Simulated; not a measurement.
**ZnS with Na replacing Zn, one structure, two calculations**

Cell: a supercell of ZnS (space group P6_3mc) built from a COD entry, with the ions relaxed around the defect (PBE).

Space group P31m (No. 157); a = 6.6211, c = 12.5200 Å, γ = 120.00°.

```
site  Wyckoff  site symmetry       x       y       z
  Na       1a            3.m  0.0000  0.0000  0.0009
 Zn2       2b            3..  0.3333  0.6667  0.9961
 Zn4       1a            3.m  0.0000  0.0000  0.5014
 Zn5       2b            3..  0.3333  0.6667  0.5004
 Zn7       3c            ..m  0.3351  0.3351  0.2512
Zn10       3c            ..m  0.3383  0.0000  0.7509
 S13       1a            3.m  0.0000  0.0000  0.2049
 S14       2b            3..  0.3333  0.6667  0.1870
 S16       1a            3.m  0.0000  0.0000  0.6881
 S17       2b            3..  0.3333  0.6667  0.6838
 S19       3c            ..m  0.3351  0.3351  0.4393
 S22       3c            ..m  0.3600  0.0000  0.9320
```

One atom of each set is listed.

First run. All values are calculated (DFT, PBE, plane waves and PAW, scalar-relativistic, 420 eV cutoff, Γ-centred 3×3×2 k-points, Fermi–Dirac smearing 0.01 eV, cell charge -1), not measured.

```json
{"site": "Na", "V_zz (10²¹ V/m²)": "0.093", "η": "0.00"}
{"site": "Zn2", "V_zz (10²¹ V/m²)": "3.61", "η": "0.00"}
{"site": "Zn4", "V_zz (10²¹ V/m²)": "-0.56", "η": "0.00"}
{"site": "Zn5", "V_zz (10²¹ V/m²)": "-0.83", "η": "0.00"}
{"site": "Zn7", "V_zz (10²¹ V/m²)": "-1.70", "η": "0.18"}
{"site": "Zn10", "V_zz (10²¹ V/m²)": "-2.71", "η": "0.14"}
{"site": "S13", "V_zz (10²¹ V/m²)": "-9.82", "η": "0.00"}
{"site": "S14", "V_zz (10²¹ V/m²)": "-0.52", "η": "0.00"}
{"site": "S16", "V_zz (10²¹ V/m²)": "0.55", "η": "0.00"}
{"site": "S17", "V_zz (10²¹ V/m²)": "0.20", "η": "0.00"}
{"site": "S19", "V_zz (10²¹ V/m²)": "-1.30", "η": "0.19"}
{"site": "S22", "V_zz (10²¹ V/m²)": "-9.15", "η": "0.42"}
```

Second run. The same atoms and settings, except that the functional is r2SCAN and the cutoff is 500 eV.

Problem. Given the first result, estimate the second.

Solution. 

| site | V_zz | η | change of V_zz |
| --- | --- | --- | --- |
| Na | 0.097 | 0.00 | 0.00 |
| Zn2 | 3.63 | 0.00 | +0.02 |
| Zn4 | -0.58 | 0.00 | -0.02 |
| Zn5 | -0.86 | 0.00 | -0.03 |
| Zn7 | -1.74 | 0.23 | -0.04 |
| Zn10 | -2.78 | 0.14 | -0.07 |
| S13 | -9.40 | 0.00 | +0.42 |
| S14 | -0.52 | 0.00 | 0.00 |
| S16 | 0.52 | 0.00 | -0.03 |
| S17 | 0.13 | 0.00 | -0.07 |
| S19 | -1.28 | 0.19 | +0.02 |
| S22 | -8.72 | 0.44 | +0.43 |

The largest change of V_zz is on S22, from -9.15 to -8.72. In per cent, |V_zz| changes by 0 to +3 on Zn, -6 to +1 on S (all sites that start above 0.5).

The defect repeats with the cell of 24 atoms, so it feels its images: sites between two images don't show the values beside a lone defect, and zeros or small values of η there can come from the images' arrangement. S and Zn carry a gradient in the pure host already, so the values there aren't the defect's effect alone. The relaxation keeps the site symmetry 3m of the start, so the impurity can move only along its axis; a start off the site could end lower. A uniform background compensates the cell's charge.
For the second run: With these PAW files V_zz is typically within 2 to 3 % of all-electron values, but misses above 10 % occur on Zn.

Timing: of two timed runs behind this (inputs of 24 atoms), the shorter took 93 s of wall time and the longer 1.7 min, on one thread of Intel Xeon Platinum 8259CL (Skylake/Cascade Lake). Launch command: `dft run input.yaml --threads 1 --pin off --max-ram 3072MiB --backend cpu --events-out ev --progress --plain --runs-dir out`. The machines were shared, and the program was a development build.
